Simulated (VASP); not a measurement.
Input of a VASP 6.6.1 run:

File INCAR:

```
SYSTEM = ZrSeS
PREC = Accurate ; ENCUT = 520
EDIFF = 1E-7 ; ISMEAR = 0
SIGMA = 0.02 ; LREAL = .FALSE.
LASPH = .TRUE. ; NELM = 100
ALGO = Fast ; ISIF = 2
LWAVE = .FALSE. ; LCHARG = .FALSE.
GGA = PE ; IVDW = 12
NBANDS = 19
```

The input KPOINTS:

```
Automatic mesh
0
G
  12 12 6
  0 0 0
```

File POSCAR:

```
ZrSeS
1.0
    3.6865127222      0.0000000000      0.0000000000
   -1.8432563611      3.1926136688      0.0000000000
    0.0000000000      0.0000000000      5.8864426316
Zr Se S
1 1 1
Direct
    0.6666666667      0.3333333333      0.0135778904
    0.3333333333      0.6666666667      0.7338897389
    0.0000000000      0.0000000000      0.2525323807
```

Potentials or basis: VASP PAW PBE potentials, release 64 (Zr_sv, Se, S).

Command:

```bash
$ cat potpaw_PBE.64/Zr_sv/POTCAR potpaw_PBE.64/Se/POTCAR potpaw_PBE.64/S/POTCAR > POTCAR
$ mpirun -np 1 vasp_std > vasp.out
```

Q: Estimate the band gap on the k mesh.

A: 0.42 eV, indirect (least direct gap 1.21 eV).

Q: What does it give for the dispersion energy per atom?

A: -0.384 eV.

Forces in eV/Å, atoms in the order of the input:
```
Zr   0.000  0.000  0.011
Se   0.000  0.000 -0.021
S    0.000  0.000  0.009
```

A k mesh can miss the band edges.

Timing: the PBE+D3(BJ) single point behind this (3 atoms in its input) took 2.4 min of wall time on one MPI rank of Intel Xeon Platinum 8488C (Sapphire Rapids). The host was shared, so the time is rough.
